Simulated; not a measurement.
Zone-centre phonons of ScPt₃ at 15 GPa: input and output

Theory: DFT PBEsol, scalar-relativistic, plane waves, PAW.

Launched with:
```bash
dft run input.yaml --threads 1 --pin off --max-ram 3072MiB --backend cpu --events-out ev --progress --plain --runs-dir out
```

Input (bare energies are in eV):
```yaml
crystal:
  lattice:
    - [3.8785679731, 0.0, 0.0]
    - [0.0, 3.8785679731, 0.0]
    - [0.0, 0.0, 3.8785679731]
  atoms:
    - { symbol: Sc, position: [0.0, 0.0, 0.0] }
    - { symbol: Pt, position: [0.0, 0.5, 0.5] }
    - { symbol: Pt, position: [0.5, 0.0, 0.5] }
    - { symbol: Pt, position: [0.5, 0.5, 0.0] }
basis:
  ecutwfc: 420
kpoints:
  mp_grid: { grid: [12, 12, 12] }
hamiltonian:
  xc: pbesol
scf:
  occupations: { method: fermi_dirac, width: 0.15 }
output:
  eigenvalues: true
phonons:
  method: dfpt
  eigenvectors: true
```

Results section of the output:
```
--- Phonons (Γ-DFPT): 3 representative perturbations + reference, on 343 of 1728 k-points (Σ response iterations 21) ---
  k mesh reduced under 8 symmetry operations, with k and −k counted as one. Each operation leaves every solved displacement unchanged or reverses it
  ASR residual: 3.372e-4 → 0.000e0 eV/Å²; symmetrization residual: 9.392e-5 eV/Å²
  ASR residual per site (eV/Å²): 2.95e-4 3.37e-4 3.37e-4 3.37e-4
  Γ frequencies (cm⁻¹): 0.00 0.00 0.00 142.84 142.84 142.84 184.88 184.88 184.88 266.59 266.59 266.59
  non-analytic LO–TO correction: not included (Born effective charges unavailable; polar crystals: no LO–TO splitting at Γ)
```

Time: 8.9 min on 1 thread of Arm Neoverse V1 (shared host), peak memory 2 GiB.

In a metal, frequencies and elastic constants depend on the k mesh and the smearing, soft modes and shear constants most. Spin–orbit coupling is left out, which can shift energies with elements as heavy as these. Other phases may be more stable at this pressure.